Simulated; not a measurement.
Runs of the program on PbO (Litharge). It takes space group P4/nmm (No. 129, tetragonal). The conventional cell has a = 3.990 Å, b = 3.990 Å, c = 5.010 Å, α = 90.00°, β = 90.00°, γ = 90.00°. Pb (site symmetry 4mm) is surrounded by 4 O at 2.33 Å. Around O (site symmetry -4m2) lie 4 Pb at 2.33 Å.

| cell | gap on the mesh (eV) | pressure (GPa) |
| --- | --- | --- |
| relaxed to 20 GPa | 0.70 | 20.0 |
| relaxed | 1.50 | 0.0 |
| relaxed to 30 GPa | - | 30.0 |
| relaxed to 10 GPa | 1.03 | 10.0 |
| relaxed to 5 GPa | (a) | 5.0 |

Alike in all rows: task relaxation of cell and atoms; level PBEsol; potentials or basis all-electron LAPW, scalar-relativistic; no spin polarisation; k mesh 7 × 7 × 6; smearing fermi-dirac 0.05 eV; basis error allowed 0.002 eV/atom.

**Question.** Fill in the values left out.

**Answer.** (a) 1.07.

Caveats: spin-orbit coupling is left out, which as a rule narrows the gap of such compounds by several tenths of an eV (some runs); an odd mesh through Γ misses points on the zone boundary, where band edges often lie (some runs).

A k mesh can miss the band edges, and the runs leave out spin-orbit coupling on Pb.

Timing: 5 timed runs behind this (PBEsol cell relaxation; inputs of 4 atoms) needed 55 s to 2.1 min of wall time each (median 92 s), on 2 threads of Intel Xeon 6975P-C (Granite Rapids). The hosts were shared, and the program was a development build.
